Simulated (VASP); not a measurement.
## SrB6 with r2SCAN: from relaxation to properties

Aim: relax SrB6 with r2SCAN, compute its properties on that cell and hold them against experiment. The steps: full relaxation (r2SCAN), density, ELF and potential (r2SCAN), band structure (r2SCAN), density of states (r2SCAN), independent-particle dielectric function (r2SCAN), electric field gradients (r2SCAN), bands along the symmetry lines (r2SCAN + SOC), band structure (HSE06) and bands along the symmetry lines (TB-mBJ). The start is a computed cell from the Materials Project.

Method: r2SCAN; plane waves and PAW (Sr_sv, B), in the first sound run; inputs show where later runs differ, in VASP 6.6.1.

Experimental background.

For SrB6, cubic hexaboride (Al-flux-grown single crystal cleaved in situ on (100), n-type with small X-point electron pocket), “Bulk Band Gaps in Divalent Hexaborides” (2001, arxiv:cond-mat/0107429) gives, by ARPES: band gap (X-point gap between valence band 1 and conduction band 0, from ARPES …) 1.15 ± 0.1 eV [From ARPES peak positions; surface-sensitive, with the Fermi level in the conduction band …].

### Step 1. Set-up

Before any relaxation, the start is as follows. The structure is cubic, space group Pm-3m (No. 221). Conventional cell: a = 4.190 Å, b = 4.190 Å, c = 4.190 Å, α = 90.00°, β = 90.00°, γ = 90.00°. Nearest to Sr lie 24 B at 3.08 Å. Nearest to B lie 6 B at 1.70 to 2.49 Å and 4 Sr at 3.08 Å. Farther neighbours are not listed.

### Step 2. Full relaxation (r2SCAN)

Properties are meant for the cell that this level of theory prefers, so cell and atoms are relaxed first (ISIF = 3) until forces and stress are small; EDIFFG sets the threshold. r2SCAN adds the kinetic-energy density, costs more than a GGA and is run with LASPH.

INCAR reads:

```
SYSTEM = SrB6
PREC = Accurate
ENCUT = 420
EDIFF = 1E-06
NELM = 100
ISMEAR = 0
SIGMA = 0.05
LREAL = .FALSE.
ALGO = Normal
METAGGA = R2SCAN
LASPH = .TRUE.
NBANDS = 21
LORBIT = 11
LWAVE = .FALSE.
LCHARG = .FALSE.
KPAR = 4
IBRION = 2
NSW = 60
ISIF = 3
EDIFFG = -0.01
```

POSCAR reads:

```
SrB6
1.0
    4.1902060500      0.0000000000      0.0000000000
    0.0000000000      4.1902060500      0.0000000000
    0.0000000000      0.0000000000      4.1902060500
Sr B
1 6
Direct
    0.0000000000      0.0000000000      0.0000000000
    0.2031388100      0.5000000000      0.5000000000
    0.5000000000      0.5000000000      0.7968611900
    0.5000000000      0.5000000000      0.2031388100
    0.5000000000      0.2031388100      0.5000000000
    0.5000000000      0.7968611900      0.5000000000
    0.7968611900      0.5000000000      0.5000000000
```

KPOINTS reads:

```
Automatic mesh
0
Gamma
5 5 5
0 0 0
```

Potentials, in the order of the species: Sr_sv and B (PBE family, release 64).

The run is started by

```
mpirun -np 4 vasp_std
```

The log of the run:

```text
[banner, memory and clock lines left out]
running    4 mpi-ranks, on    1 nodes
 distrk:  each k-point on    1 cores,    4 groups
 distr:  one band on    1 cores,    1 groups

 POSCAR found type information on POSCAR SrB
 POSCAR found :  2 types and       7 ions
|                                                                             |
|               ----> ADVICE to this user running VASP <----                  |
|                                                                             |
|     You enforced a specific xc type in the INCAR file but a different       |
|     [... a line on the potential file left out ...]
|     I HOPE YOU KNOW WHAT YOU ARE DOING!                                     |
|                                                                             |

 LDA part: xc-table for (None), standard interpolation
 POSCAR, INCAR and KPOINTS ok, starting setup
 FFT: planning ... GRIDC
 FFT: planning ... GRID_SOFT
 FFT: planning ... GRID
 WAVECAR not read
 entering main loop
       N       E                     dE             d eps       ncg     rms          rms(c)
DAV:   1     0.559180460847E+02    0.55918E+02   -0.12490E+04   420   0.109E+03
DAV:   2    -0.679584739883E+02   -0.12388E+03   -0.11857E+03   554   0.221E+02
DAV:   3    -0.725734826779E+02   -0.46150E+01   -0.45962E+01   651   0.383E+01
DAV:   4    -0.726433012393E+02   -0.69819E-01   -0.69731E-01   590   0.405E+00
DAV:   5    -0.726449427146E+02   -0.16415E-02   -0.16414E-02   587   0.475E-01    0.135E+01
DAV:   6    -0.634634130923E+02    0.91815E+01   -0.56093E+00   561   0.142E+01    0.927E+00
DAV:   7    -0.628212004061E+02    0.64221E+00   -0.36522E+00   598   0.110E+01    0.410E+00
DAV:   8    -0.628265254790E+02   -0.53251E-02   -0.38197E-01   528   0.378E+00    0.181E+00
DAV:   9    -0.628265961599E+02   -0.70681E-04   -0.25805E-02   598   0.940E-01    0.607E-01
DAV:  10    -0.628266315375E+02   -0.35378E-04   -0.21128E-03   580   0.272E-01    0.187E-01
DAV:  11    -0.628265765710E+02    0.54967E-04   -0.35820E-04   595   0.105E-01    0.340E-02
DAV:  12    -0.628265752704E+02    0.13006E-05   -0.22273E-05   509   0.289E-02    0.226E-02
DAV:  13    -0.628265754902E+02   -0.21977E-06   -0.89723E-06   688   0.167E-02
   1 F= -.62826575E+02 E0= -.62826531E+02  d E =-.628266E+02
 curvature:   0.00 expect dE= 0.000E+00 dE for cont linesearch  0.000E+00
 trial: gam= 0.00000 g(F)=  0.273E-02 g(S)=  0.125E-03 ort = 0.000E+00 (trialstep = 0.100E+01)
 search vector abs. value=  0.285E-02
 bond charge predicted
       N       E                     dE             d eps       ncg     rms          rms(c)
DAV:   1    -0.628264992390E+02    0.76031E-04   -0.19678E-01   475   0.248E+00    0.247E-01
DAV:   2    -0.628258560473E+02    0.64319E-03   -0.58338E-03   505   0.453E-01    0.975E-02
DAV:   3    -0.628256098675E+02    0.24618E-03   -0.11577E-03   540   0.181E-01    0.234E-02
DAV:   4    -0.628256150805E+02   -0.52130E-05   -0.78653E-05   531   0.506E-02    0.167E-02
DAV:   5    -0.628256152180E+02   -0.13752E-06   -0.11312E-05   701   0.167E-02    0.961E-03
DAV:   6    -0.628256145961E+02    0.62193E-06   -0.11843E-06   388   0.735E-03
   2 F= -.62825615E+02 E0= -.62825614E+02  d E =0.960894E-03
[...]
3 F= -.62827107E+02 E0= -.62827094E+02  d E =-.531845E-03
 curvature:  -0.19 expect dE=-0.322E-04 dE for cont linesearch -0.172E-11
 trial: gam= 0.06025 g(F)=  0.755E-05 g(S)=  0.165E-03 ort = 0.162E-06 (trialstep = 0.875E+00)
 search vector abs. value=  0.182E-03
 bond charge predicted
       N       E                     dE             d eps       ncg     rms          rms(c)
DAV:   1    -0.628272805935E+02   -0.17400E-03   -0.50454E-03   450   0.501E-01    0.974E-02
DAV:   2    -0.628272004771E+02    0.80116E-04   -0.33866E-04   529   0.113E-01    0.470E-02
DAV:   3    -0.628271524039E+02    0.48073E-04   -0.14732E-04   648   0.656E-02    0.242E-02
DAV:   4    -0.628271531068E+02   -0.70291E-06   -0.92711E-06   551   0.138E-02
   4 F= -.62827153E+02 E0= -.62827142E+02  d E =-.457721E-04
 trial-energy change:   -0.000046  1 .order   -0.000053   -0.000151    0.000044
 step:   0.6368(harm=  0.6763)  dis= 0.00002  next Energy=   -62.827159 (dE=-0.519E-04)
 reached required accuracy - stopping structural energy minimisation
```

Wall time 29 s (4 MPI ranks of Intel Xeon Platinum 8488C (Sapphire Rapids), shared host); peak memory 0.64 GiB; 1.8 min of CPU time.

Lines that name or quote the potential files are left out of all logs, and their timing lines are given in words.

From OUTCAR (step 2):

```text
ion  position               nearest neighbor table
   1  0.000  0.000  0.000-   2 3.08   3 3.08   4 3.08   5 3.08   6 3.08   7 3.08   2 3.08   5 3.08
                             6 3.08   7 3.08   2 3.08   3 3.08   4 3.08   7 3.08   2 3.08   7 3.08
   2  0.203  0.500  0.500-   7 1.70   4 1.76   5 1.76   6 1.76   3 1.76   1 3.08   1 3.08   1 3.08
                             1 3.08
   3  0.500  0.500  0.797-   4 1.70   2 1.76   5 1.76   6 1.76   7 1.76   1 3.08   1 3.08   1 3.08
                             1 3.08
   4  0.500  0.500  0.203-   3 1.70   2 1.76   5 1.76   6 1.76   7 1.76   1 3.08   1 3.08   1 3.08
                             1 3.08
   5  0.500  0.203  0.500-   6 1.70   3 1.76   4 1.76   2 1.76   7 1.76   1 3.08   1 3.08   1 3.08
                             1 3.08
   6  0.500  0.797  0.500-   5 1.70   3 1.76   4 1.76   2 1.76   7 1.76   1 3.08   1 3.08   1 3.08
                             1 3.08
   7  0.797  0.500  0.500-   2 1.70   3 1.76   4 1.76   5 1.76   6 1.76   1 3.08   1 3.08   1 3.08
                             1 3.08

  LATTYP: Found a simple cubic cell.
 ALAT       =     4.1902060500

 Subroutine GETGRP returns: Found 48 space group operations
 (whereof 48 operations were pure point group operations)

The static configuration has the point symmetry O_h .

 Found     10 irreducible k-points:

   k-points           NKPTS =     10   k-points in BZ     NKDIM =     10   number of bands    NBANDS=     21

   dimension x,y,z NGX =    28 NGY =   28 NGZ =   28
   dimension x,y,z NGXF=    56 NGYF=   56 NGZF=   56

   ENCUT  =  420.0 eV  30.87 Ry    5.56 a.u.   7.00  7.00  7.00*2*pi/ulx,y,z

   NELECT =      28.0000    total number of electrons

 k-points in reciprocal lattice and weights: Automatic mesh
   0.00000000  0.00000000  0.00000000       0.008
   0.20000000  0.00000000  0.00000000       0.048
   0.40000000  0.00000000  0.00000000       0.048
   0.20000000  0.20000000  0.00000000       0.096
   0.40000000  0.20000000  0.00000000       0.192
   0.40000000  0.40000000  0.00000000       0.096
   0.20000000  0.20000000  0.20000000       0.064
   0.40000000  0.20000000  0.20000000       0.192
   0.40000000  0.40000000  0.20000000       0.192
   0.40000000  0.40000000  0.40000000       0.064

 average (electrostatic) potential at core
       1 -40.8328       2 -28.1443       3 -28.1443       4 -28.1443       5 -28.1443
       6 -28.1443       7 -28.1443

 E-fermi :   4.5150

 k-point     1 :       0.0000    0.0000    0.0000
  band No.  band energies     occupation
    ...
     10      -1.2108      2.00000
     11      -1.2108      2.00000
     12       4.0751      2.00000
     13       4.0751      2.00000
     14       4.0751      2.00000
     15       7.3811      0.00000
     16       7.3811      0.00000
     17       7.3811      0.00000
     18       8.8025      0.00000
     19       8.8025      0.00000
    ...

 k-point     2 :       0.2000    0.0000    0.0000
  band No.  band energies     occupation
    ...
     10      -1.0862      2.00000
     11       0.4275      2.00000
     12       3.2153      2.00000
     13       3.2153      2.00000
     14       4.1924      2.00000
     15       5.8629      0.00000
     16       8.2581      0.00000
     17       8.2581      0.00000
     18       9.1854      0.00000
     19      10.6556      0.00000
    ...

 k-point     3 :       0.4000    0.0000    0.0000
  band No.  band energies     occupation
    ...
     10      -0.8552      2.00000
     11       2.2936      2.00000
     12       2.2936      2.00000
     13       2.3276      2.00000
     14       4.4055      1.99805
     15       4.6246      0.00195
     16       8.2984      0.00000
     17       8.2984      0.00000
     18       9.3830      0.00000
     19       9.9997      0.00000
    ...

  Total       -0.0262551     -0.0262551     -0.0262551      0.0000000      0.0000000     -0.0000000
  in kB       -0.5704524     -0.5704524     -0.5704524      0.0000000      0.0000000     -0.0000000
  external PRESSURE =      -0.5704524 kB  Pullay stress =       0.0000000 kB

  energy-cutoff  :      420.00
  volume of cell :       73.74
      direct lattice vectors                 reciprocal lattice vectors
     4.193417971  0.000000000  0.000000000     0.238468955 -0.000000000  0.000000000
     0.000000000  4.193417971 -0.000000000    -0.000000000  0.238468955 -0.000000000
    -0.000000000  0.000000000  4.193417971    -0.000000000  0.000000000  0.238468955

 POSITION                                       TOTAL-FORCE (eV/Angst)
 -----------------------------------------------------------------------------------
      4.19342      4.19342     -0.00000         0.000000      0.000000     -0.000000
      0.85363      2.09671      2.09671         0.002343      0.000000     -0.000000
      2.09671      2.09671      3.33979         0.000000     -0.000000     -0.002343
      2.09671      2.09671      0.85363        -0.000000      0.000000      0.002343
      2.09671      0.85363      2.09671         0.000000      0.002343     -0.000000
      2.09671      3.33979      2.09671        -0.000000     -0.002343     -0.000000
      3.33979      2.09671      2.09671        -0.002343     -0.000000     -0.000000
 -----------------------------------------------------------------------------------
    total drift:                                0.000000      0.000000      0.000000

  FREE ENERGIE OF THE ION-ELECTRON SYSTEM (eV)
  ---------------------------------------------------
  free  energy   TOTEN  =       -62.8271531068 eV

  energy  without entropy=      -62.8271307694  energy(sigma->0) =      -62.82714194

 reached required accuracy - stopping structural energy minimisation

 total charge
# of ion       s       p       d       tot
------------------------------------------
    1        1.997   5.873   0.199   8.069
    2        0.706   1.343   0.000   2.048
    3        0.706   1.343   0.000   2.048
    4        0.706   1.343   0.000   2.048
    5        0.706   1.343   0.000   2.048
    6        0.706   1.343   0.000   2.048
    7        0.706   1.343   0.000   2.048
--------------------------------------------------
tot          6.231  13.929   0.199  20.358

[... 3 further parts left out ...]
```

CONTCAR:

```
SrB6
   1.00000000000000
     4.1934179706809998    0.0000000000000000    0.0000000000000000
     0.0000000000000000    4.1934179706809998   -0.0000000000000000
    -0.0000000000000000    0.0000000000000000    4.1934179706809998
  Sr              B
     1     6
Direct
     1.0000000000000000    1.0000000000000000    0.0000000000000000
     0.2035640068203828    0.5000000000000000    0.5000000000000000
     0.5000000000000000    0.5000000000000000    0.7964359931796173
     0.5000000000000000    0.5000000000000000    0.2035640068203828
     0.5000000000000000    0.2035640068203828    0.5000000000000000
     0.5000000000000000    0.7964359931796173    0.5000000000000000
     0.7964359931796173    0.5000000000000000    0.5000000000000000
```

This mesh shows a gap, but another run on the same cell finds none, so it misses the points where the bands meet. The PAW data sets were made with PBE, which is usual practice but a small mismatch for other functionals. The run keeps the 48 symmetry operations of its start, so it cannot find a distortion of lower symmetry.

Little changed from the start: no atom moved by 0.005 Å and no cell edge by 0.1 %.

Numbers from this step:

```yaml
electrons: 28
bands: 21
irreducible_k_points: 10
symmetry_operations: 48
free_energy_toten: -62.8272 eV
fermi_energy: 4.515 eV
pressure: -0.05705 GPa
scf_cycles_over_all_ionic_steps: 29
```

It ends with a largest force of 0.002 eV/Å and a pressure of -0.06 GPa.

[end of part 1 of 7]

[Lines on the potential files, build, host, timing and source positions are cut from VASP's logs without a mark.]

[Logs are printed without paths, hosts, clocks, repeated set-up lines and the standing remarks that a program may print on its own settings, such as how far it seeks lower states.]

[Hosts, paths, dates, database ids (printed as entryN), source tags and the programs' standing remarks are cut or masked in the printed files.]

[A measured line is paired with the nearest computed mode of its activity, which favours agreement.]

[In band tables of VASP the shares of atoms and orbitals are scaled to a sum of 1 inside the atoms' spheres.]
